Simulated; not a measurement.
# Lu (P6_3/mmc): further runs

Runs on Lu. Level: LDA. Tasks: single point, equation of state.

Everything below comes from runs of the program. Logs are shortened: lines on timing, memory, paths and dates and some standing lists are left out, and cuts for length are marked.

## Step 1: Starting point

The structure is hexagonal, space group P6_3/mmc (No. 194). Conventional cell: a = 3.503 Å, b = 3.503 Å, c = 5.551 Å, α = 90.00°, β = 90.00°, γ = 120.00°. Lu (site symmetry -6m2) is surrounded by 12 Lu at 3.43 to 3.50 Å.

## Step 2: Single point, LDA, 27.73 Å³/atom (volume scaled by 0.94)

input.yaml

```yaml
crystal:
  lattice:
    - [3.4315880974, 0.0, 0.0]
    - [-1.7157940487, 2.9718424677, 0.0]
    - [0.0, 0.0, 5.4375845309]
  atoms:
    - { symbol: Lu, position: [0.6666666667, 0.3333333333, 0.75] }
    - { symbol: Lu, position: [0.3333333333, 0.6666666667, 0.25] }
hamiltonian:
  xc: lda
  pseudopotentials: { kind: paw }
kpoints:
  mp_grid: { grid: [9, 9, 5] }
scf:
  occupations: { method: fermi_dirac, width: 0.05 }
output:
  forces: true
  stress: true
  eigenvalues: true
```

Potentials or basis: built-in PAW.

Started as:

```sh
dft run input.yaml --threads 2 --pin off --max-ram 5632MiB --backend cpu --events-out ev --progress --plain --runs-dir out
```

Log:

```text
Warning: RAYON_NUM_THREADS=2 ignored (pool sized by the plan → 2); use --threads N
band count auto-derived: 31 (N_el = 50.0; filled up to band 25; 30 by the electrons, moments and atoms)
Engine: dft, x86_64-unknown-linux-gnu
Pseudopotentials: kind: paw
Pseudopotential: Lu, paw, valence charge 25, recommended cutoff 420 eV (normal), Lu.paw
Functional definition: SPW92
  exchange = slater_x
  correlation = pw_c
Crystal: 2 atoms, lattice volume = 55.453 Å³
Basis set: ecut = 420 eV, 1087 PW (Γ)
Bands: 31, of which v1, the nominal top of the filled ones, is band 25 counted from 1 (24 counted from 0)
Symmetry: 24 space group operations
Space group: P63/mmc (ITA 194), of the structure as read, at distance tolerance 3.8e-5 Å
k-points: 36 of 405
Non-local potential: Lu, projectors of the file, l = 0: 3, l = 1: 2, l = 2: 2, l = 3: 3
PAW form: soft (Blöchl's): semilocal exchange-correlation on the pseudo side does not see the compensation charge
PAW frozen core: Lu, regenerated for the run's functional, and the local potential with it (the file was generated under x = pbe(κ = 0.804, μ = 0.2195149727645171), c = pbe(β = 0.06672455060314922))
PAW one-centre angular grid: Lu, 590 points (default); XC on 64 Gauss nodes
Initial density: superposition of atomic densities (neutral atoms: chi_scale 0, normalization atom), corrected by the library's trained network
Initial wavefunctions: pseudopotential atomic-orbital guess
Functional: x = slater, c = lda
SCF iter   1: F=—  HF=-28985.963877 eV  |F-HF|=—  |Δ(HF+E_count)|=         —  Δρ=3.57e-3  dr2=2.73e-3  ethr=1.77e-3  ⟨swp⟩=5.2  Hψ=4873  notcnv=0
preconditioner: auto → Kerker (q_TF=auto, 2.682 Å⁻¹)  [metal: Δε(μ)=0.040 eV  Ē_g=12.696 eV  σ=0.050 eV  W_gap=0.19  n_scr=22 (ndim 8)  ℏωp=33.8 eV  f_vac=0.000  D(μ)=3.50/eV (n_scr^D=34)]
SCF iter   2: F=—  HF=-28985.959903 eV  |F-HF|=—  |Δ(HF+E_count)|=   3.97e-3  Δρ=2.65e-3  dr2=2.12e-3  ethr=5.46e-6  ⟨swp⟩=3.4  Hψ=3431  notcnv=0  defer=16
SCF iter   3: F=—  HF=-28985.958806 eV  |F-HF|=—  |Δ(HF+E_count)|=   1.10e-3  Δρ=1.77e-3  dr2=8.42e-4  ethr=4.24e-6  ⟨swp⟩=3.0  Hψ=2587  notcnv=0  defer=16
SCF iter   4: F=—  HF=-28985.958908 eV  |F-HF|=—  |Δ(HF+E_count)|=   1.02e-4  Δρ=4.11e-4  dr2=8.99e-5  ethr=1.68e-6  ⟨swp⟩=2.3  Hψ=1985  notcnv=0  defer=16
SCF iter   5: F=—  HF=-28985.958883 eV  |F-HF|=—  |Δ(HF+E_count)|=   2.58e-5  Δρ=1.07e-4  dr2=4.24e-6  ethr=1.80e-7  ⟨swp⟩=3.0  Hψ=2724  notcnv=0  defer=16
SCF iter   6: F=—  HF=-28985.958882 eV  |F-HF|=—  |Δ(HF+E_count)|=   8.83e-7  Δρ=2.97e-5  dr2=4.13e-7  ethr=8.48e-9  ⟨swp⟩=3.2  Hψ=2518  notcnv=0  defer=16
SCF iter   7: F=—  HF=-28985.958881 eV  |F-HF|=—  |Δ(HF+E_count)|=   1.10e-6  Δρ=1.36e-5  dr2=7.90e-8  ethr=2.00e-10  ⟨swp⟩=10.9  Hψ=7673  notcnv=0
SCF iter   8: F=—  HF=-28985.958880 eV  |F-HF|=—  |Δ(HF+E_count)|=   3.26e-7  Δρ=4.42e-6  dr2=5.47e-9  ethr=1.58e-10  ⟨swp⟩=7.0  Hψ=5934  notcnv=0
SCF iter   9: F=-28985.958880 eV  HF=-28985.958880 eV  |F-HF|=6.73e-9  |Δ(HF+E_count)|=   4.11e-8  Δρ=8.63e-7  dr2=1.90e-10  ethr=1.09e-11  ⟨swp⟩=7.0  Hψ=5612  notcnv=0
SCF 1 converged in 9 iterations: F = -28985.958880 eV  dr2 = 1.90e-10
SCF converged after 9 iterations
Free energy (F): -28985.958880 eV
Harris-Foulkes:  -28985.958880 eV  (|F-HF|=6.73e-9)
Internal energy: -28985.930125 eV  (E = F + TS)
E sigma→0 (E₀):  -28985.944503 eV
Entropy (-TS):   -0.028755 eV (-14.377 meV/atom)
Fermi energy:    14.181439 eV
--- Per-component energies (eV) ---
  E_band       = 17.599432
  E_kinetic    = 838.594185
  E_local      = -13256.775822  (includes V_loc(G=0)·N_el)
  E_nonlocal   = 1176.979646
  E_hartree    = 5543.121864
  E_xc         = -431.869825
  E_vxc        = -514.600510  (∫ρ·V_xc dr)
  E_paw        = -14273.856684  (= ΣΔE_a)
  E_vpaw       = 687.159707  (= ΣTr[D̂ρ^β])
  E_aug_tail   = 0.000062  (compensation charges beyond the density's cutoff)
  E_ewald      = -8586.760821
  E_core_change = 4.637270  (= ΣΔE_core)
  E_smearing   = -0.028755  (= −TS)
  E_closure    = -0.000000  (closes the sum)
  Σ components = -28985.958880   (vs F -28985.958880, Δ=0.00e0)
--- Forces (eV/Å), atoms counted from 1 ---
  atom   1  Lu    -0.00000000     0.00000000     0.00000000
  atom   2  Lu     0.00000000    -0.00000000     0.00000000
  max |Σ_I F_I| component: 9.25e-18 eV/Å
--- Stress (GPa, compression-positive) ---
       -2.681105       0.000000       0.000000
        0.000000      -2.681105       0.000000
        0.000000       0.000000      -4.137643
  P = ⅓ Tr σ = -3.1666 GPa (-31.666 kbar)
--- Band table (eV; the first three rows and the last of 36) ---
  k-point 0: bands = ["-41.8768", "-41.8342", "-12.8983", "-12.3882", "-12.3882", "-12.2951", "-12.2951", "-12.2679", "8.0323", "9.2465", "9.2528", "9.2625", "9.2920", "9.2920", "9.3006", "9.3006", "9.3110", "9.3110", "9.3195", "9.3493", "9.3493", "9.3704", "9.3747", "11.6228", "15.0017", "16.3455", "16.3455", "16.6347", "17.0807", "17.0807", "17.7115"]
  k-point 1: bands = ["-41.8728", "-41.8383", "-12.8414", "-12.3794", "-12.3794", "-12.3317", "-12.3040", "-12.3040", "8.3380", "9.2381", "9.2561", "9.2681", "9.2783", "9.2783", "9.2982", "9.2982", "9.3163", "9.3218", "9.3218", "9.3569", "9.3569", "9.3708", "9.3743", "11.2903", "14.8747", "16.2150", "16.2150", "16.3371", "16.8389", "16.8389", "18.1821"]
  k-point 2: bands = ["-41.8621", "-41.8489", "-12.6893", "-12.4948", "-12.3562", "-12.3562", "-12.3274", "-12.3274", "9.1765", "9.2432", "9.2436", "9.2730", "9.2730", "9.2807", "9.2807", "9.2884", "9.3058", "9.3458", "9.3458", "9.3592", "9.3592", "9.3719", "9.3732", "10.3270", "15.0368", "15.6549", "16.1761", "16.1761", "16.4195", "16.4195", "19.1291"]
  k-point 35: bands = ["-41.8311", "-41.8311", "-12.7599", "-12.7599", "-12.6571", "-12.5953", "-12.3877", "-12.3877", "9.2783", "9.2783", "9.2821", "9.2942", "9.2942", "9.3015", "9.3023", "9.3055", "9.3055", "9.3223", "9.3235", "9.3235", "9.3481", "9.3481", "13.4856", "13.4856", "13.6876", "13.7269", "14.7200", "14.7200", "17.1991", "18.0251", "19.6875"]
```

Run time: 4.8 s. Hardware: 2 threads of Intel Xeon at 2.50GHz (Skylake/Cascade Lake), shared host; peak memory 0.37 GiB.

What came out:

```yaml
Free_energy: -28985.9589 eV
Pressure: -3.2 GPa
Band_gap_on_the_k_mesh: none (metal or under the smearing width)
```

Caveat: the PAW data sets come from PBE, with cores solved anew for the run's functional, which leaves a small shift of forces and pressure.

## Step 3: Single point, LDA, 28.32 Å³/atom (volume scaled by 0.96)

input.yaml: that of step 2 with these lines changed.

```diff
@@ -2,5 +2,5 @@
   lattice:
-    - [3.4315880974, 0.0, 0.0]
-    - [-1.7157940487, 2.9718424677, 0.0]
-    - [0.0, 0.0, 5.4375845309]
+    - [3.455755007, 0.0, 0.0]
+    - [-1.7278775035, 2.9927716254, 0.0]
+    - [0.0, 0.0, 5.4758786414]
   atoms:
@@ -19 +19,5 @@
   eigenvalues: true
+  write_density: true
+  write_potential: true
+  elf: true
+  volumetric_format: npy
```

Potentials or basis: built-in PAW.

Started as:

```sh
dft run input.yaml --threads 2 --pin off --max-ram 5632MiB --backend cpu --events-out ev --progress --plain --runs-dir out
```

Run time: 6 s. Hardware: 2 threads of Intel Xeon at 2.50GHz (Skylake/Cascade Lake), shared host; peak memory 0.38 GiB.

Results (log left out):

```yaml
Free_energy: -28985.9323 eV
Pressure: -4.0 GPa
Band_gap_on_the_k_mesh: none (metal or under the smearing width)
```

Caveat: the PAW data sets come from PBE, with cores solved anew for the run's functional, which leaves a small shift of forces and pressure.

## Step 4: Single point, LDA, 28.91 Å³/atom (volume scaled by 0.98)

input.yaml: that of step 3 with these lines changed.

```diff
@@ -2,5 +2,5 @@
   lattice:
-    - [3.455755007, 0.0, 0.0]
-    - [-1.7278775035, 2.9927716254, 0.0]
-    - [0.0, 0.0, 5.4758786414]
+    - [3.4795885533, 0.0, 0.0]
+    - [-1.7397942767, 3.0134120819, 0.0]
+    - [0.0, 0.0, 5.5136445151]
   atoms:
```

Started as:

```sh
dft run input.yaml --threads 2 --pin off --max-ram 5632MiB --backend cpu --events-out ev --progress --plain --runs-dir out
```

Wall time 6.4 s (2 threads of Intel Xeon at 2.50GHz (Skylake/Cascade Lake), shared host); peak memory 0.38 GiB.

Results (log left out):

```
Free energy            : -28985.8995 eV
Pressure               : -4.8 GPa
Band gap on the k mesh : none (metal or under the smearing width)
```

Caveat: the PAW data sets come from PBE, with cores solved anew for the run's functional, which leaves a small shift of forces and pressure.

## Step 5: Single point, LDA, 29.50 Å³/atom

input.yaml: that of step 4 with these lines changed.

```diff
@@ -2,5 +2,5 @@
   lattice:
-    - [3.4795885533, 0.0, 0.0]
-    - [-1.7397942767, 3.0134120819, 0.0]
-    - [0.0, 0.0, 5.5136445151]
+    - [3.5031, 0.0, 0.0]
+    - [-1.75155, 3.033773592, 0.0]
+    - [0.0, 0.0, 5.5509]
   atoms:
```

Started as:

```sh
dft run input.yaml --threads 2 --pin off --max-ram 5632MiB --backend cpu --events-out ev --progress --plain --runs-dir out
```

Run time: 7.2 s. Hardware: 2 threads of Intel Xeon at 2.50GHz (Skylake/Cascade Lake), shared host; peak memory 0.38 GiB.

The run converged. Its results:

```
Free energy            : -28985.8612 eV
Pressure               : -5.6 GPa
Band gap on the k mesh : none (metal or under the smearing width)
```

Caveat: the PAW data sets come from PBE, with cores solved anew for the run's functional, which leaves a small shift of forces and pressure.

## Step 6: Single point, LDA, 30.09 Å³/atom (volume scaled by 1.02)

input.yaml: that of step 5 with these lines changed.

```diff
@@ -2,5 +2,5 @@
   lattice:
-    - [3.5031, 0.0, 0.0]
-    - [-1.75155, 3.033773592, 0.0]
-    - [0.0, 0.0, 5.5509]
+    - [3.5263000139, 0.0, 0.0]
+    - [-1.7631500069, 3.0538653934, 0.0]
+    - [0.0, 0.0, 5.5876619985]
   atoms:
@@ -19,5 +19 @@
   eigenvalues: true
-  write_density: true
-  write_potential: true
-  elf: true
-  volumetric_format: npy
```

Potentials or basis: built-in PAW.

Started as:

```sh
dft run input.yaml --threads 2 --pin off --max-ram 5632MiB --backend cpu --events-out ev --progress --plain --runs-dir out
```

It took 6 s on 2 threads of Intel Xeon at 2.50GHz (Skylake/Cascade Lake), shared host; peak memory 0.37 GiB.

The run converged. Its results:

* Free energy: -28985.8177 eV
* Pressure: -6.2 GPa
* Band gap on the k mesh: none (metal or under the smearing width)

Caveat: the PAW data sets come from PBE, with cores solved anew for the run's functional, which leaves a small shift of forces and pressure.

## Step 7: Single point, LDA, 30.68 Å³/atom (volume scaled by 1.04)

input.yaml: that of step 6 with these lines changed.

```diff
@@ -2,5 +2,5 @@
   lattice:
-    - [3.5263000139, 0.0, 0.0]
-    - [-1.7631500069, 3.0538653934, 0.0]
-    - [0.0, 0.0, 5.5876619985]
+    - [3.5491987075, 0.0, 0.0]
+    - [-1.7745993538, 3.0736962438, 0.0]
+    - [0.0, 0.0, 5.6239465347]
   atoms:
```

Started as:

```sh
dft run input.yaml --threads 2 --pin off --max-ram 5632MiB --backend cpu --events-out ev --progress --plain --runs-dir out
```

Run time: 4.9 s. Hardware: 2 threads of Intel Xeon at 2.50GHz (Skylake/Cascade Lake), shared host; peak memory 0.37 GiB.

The run converged. Its results:

```yaml
Free_energy: -28985.7697 eV
Pressure: -6.8 GPa
Band_gap_on_the_k_mesh: none (metal or under the smearing width)
```

Caveat: the PAW data sets come from PBE, with cores solved anew for the run's functional, which leaves a small shift of forces and pressure.

## Step 8: Single point, LDA, 31.27 Å³/atom (volume scaled by 1.06)

input.yaml: that of step 7 with these lines changed.

```diff
@@ -2,5 +2,5 @@
   lattice:
-    - [3.5491987075, 0.0, 0.0]
-    - [-1.7745993538, 3.0736962438, 0.0]
-    - [0.0, 0.0, 5.6239465347]
+    - [3.5718056782, 0.0, 0.0]
+    - [-1.7859028391, 3.0932744547, 0.0]
+    - [0.0, 0.0, 5.659768816]
   atoms:
```

Started as:

```sh
dft run input.yaml --threads 2 --pin off --max-ram 5632MiB --backend cpu --events-out ev --progress --plain --runs-dir out
```

It took 5.2 s on 2 threads of Intel Xeon at 2.50GHz (Skylake/Cascade Lake), shared host; peak memory 0.38 GiB.

Results (log left out):

```
Free energy            : -28985.7176 eV
Pressure               : -7.3 GPa
Band gap on the k mesh : none (metal or under the smearing width)
```

Caveat: the PAW data sets come from PBE, with cores solved anew for the run's functional, which leaves a small shift of forces and pressure.

## Step 9: Equation of state, LDA

Potentials or basis: built-in PAW.

This step only gathers the single runs of the series.

Results:

```
Equilibrium volume                        : 25.98 Å³/atom (rough: see the caveat)
Bulk modulus at fixed shape and positions : 54 GPa (rough)
```

Energy against volume, from the lowest point:
| volume (Å³/atom) | energy (meV/atom) |
| --- | --- |
| 27.727 | 0.00 |
| 28.317 | 13.31 |
| 28.906 | 29.69 |
| 29.496 | 48.86 |
| 30.086 | 70.57 |
| 30.676 | 94.57 |
| 31.266 | 120.65 |

Caveat: the minimum lies near or beyond the end of the volumes run; the cell was scaled at fixed shape and fractional positions, which overstates the stiffness of a crystal with free parameters, most of all of layers and chains.
